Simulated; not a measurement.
**TiSi: what the smearing entropy tells about the Fermi level**

Method: DFT PBE, scalar-relativistic, plane waves, PAW.

```yaml
crystal:
  lattice:
    - [3.79895, 0.00000, 0.00000]
    - [0.00000, 1.80670, 2.13948]
    - [0.00000, -1.80670, 2.13948]
  atoms:
    - { symbol: Ti, position: [0.00000, 0.04484, 0.04484] }
    - { symbol: Si, position: [0.50000, 0.55666, 0.55666] }
```

* plane-wave cutoff: 420 eV
* Γ-centred k-mesh: 12×16×16
* spin treatment: unpolarised

The same metal under several smearings of width σ, on one mesh. F is the free energy, TS the smearing's entropy term for the cell of 2 atoms, and E = F + TS. Gaussian occupations are ½ erfc[(ε − μ)/σ], and N counts both spins.

| rule | σ (eV) | F − F(narrowest) (meV/atom) | TS (meV/cell) |
| --- | --- | --- | --- |
| Fermi–Dirac | 0.02 | -0.528 | 1.962 |
| Fermi–Dirac | 0.1 | -10.503 | 41.035 |
| Fermi–Dirac | 0.2 | -42.512 | 176.490 |
| Fermi–Dirac | 0.3 | -99.466 | 419.742 |
| Gaussian | 0.01 | 0.000 | 0.115 |
| Gaussian | 0.05 | -0.512 | 1.900 |
| Gaussian | 0.1 | -1.810 | 6.547 |
| Gaussian | 0.5 | -39.755 | 164.142 |

Q: For a density of states N (both spins) that is flat over the smeared range, TS = Nσ²/2 (Gaussian) and (π²/3)Nσ² (Fermi–Dirac). What N does each run give?

A:
```csv
rule,σ (eV),N (states/eV a cell)
Fermi–Dirac,0.02,1.49
Fermi–Dirac,0.1,1.25
Fermi–Dirac,0.2,1.34
Fermi–Dirac,0.3,1.42
Gaussian,0.01,2.30
Gaussian,0.05,1.52
Gaussian,0.1,1.31
Gaussian,0.5,1.31
```

Equal entropy needs σ_Gauss = π√(2/3) σ_FD = 2.57 σ_FD, so a Fermi–Dirac width acts like a Gaussian one 2.57 times as large. At moderate widths N lies between 1.25 and 1.52. The drift shows structure in the density of states within the smeared window (a rise with width points to a dip at the Fermi level, a fall to a peak or a steep flank), or a mesh too coarse for the narrower widths. At the narrowest widths only the few mesh levels within σ of μ count, so N can scatter there.

Q: To second order F = E0 − TS/2 and E = E0 + TS/2. How well does E0 = (E + F)/2 undo the smearing?

A:
```tsv
rule	σ (eV)	F − E0(narrowest) (meV/atom)	(E + F)/2 − E0(narrowest) (meV/atom)
Fermi–Dirac	0.02	-0.56	-0.07
Fermi–Dirac	0.1	-10.53	-0.27
Fermi–Dirac	0.2	-42.54	1.58
Fermi–Dirac	0.3	-99.49	5.44
Gaussian	0.01	-0.03	0.00
Gaussian	0.05	-0.54	-0.07
Gaussian	0.1	-1.84	-0.20
Gaussian	0.5	-39.78	1.25
```

At Fermi–Dirac 0.1 eV the free energy is off by -10.53 meV/atom and the mean by -0.27. What remains is of order σ⁴ plus the mesh error of the narrowest run, which is no exact reference. Forces and stress are derivatives of F, not of E0, so they keep the σ² error.

5 further runs of this set aren't shown.

The entropy describes a metal with a moderate density of states at the Fermi level, and the two smearing rules agree well where their effective widths match: 1.49 against 1.52 at the narrow end, 1.34 against 1.31 at the broad end. The estimate isn't monotonic, however. In the Fermi–Dirac series it falls to 1.25 and then climbs to 1.42, which suggests that the Fermi level lies in a shallow depression with more states further out. The positive residuals of (E + F)/2 at large widths reflect the same upward curvature and are no independent evidence for it.

Such a depression would suit Ti 3d–Si 3p hybridisation, which moves weight into bonding states below and antibonding, mainly d-like states above, though without orbital projections this remains an inference. The values also belong to this small cell only: TiSi is known in the FeB-type structure, whose larger cell contains silicon chains, and its density of states at the Fermi level may differ appreciably.

Timing: 8 timed runs behind this (PBE single point; inputs of 2 atoms) took 17 to 33 s of wall time each (median 24 s), on one thread of Intel Xeon Platinum 8259CL (Skylake/Cascade Lake). Launch command: `dft run input.yaml --threads 1 --pin off --max-ram 2560MiB --backend cpu --events-out ev --progress --plain --runs-dir out`. The hosts were shared, so the times are rough. The program was a development build.
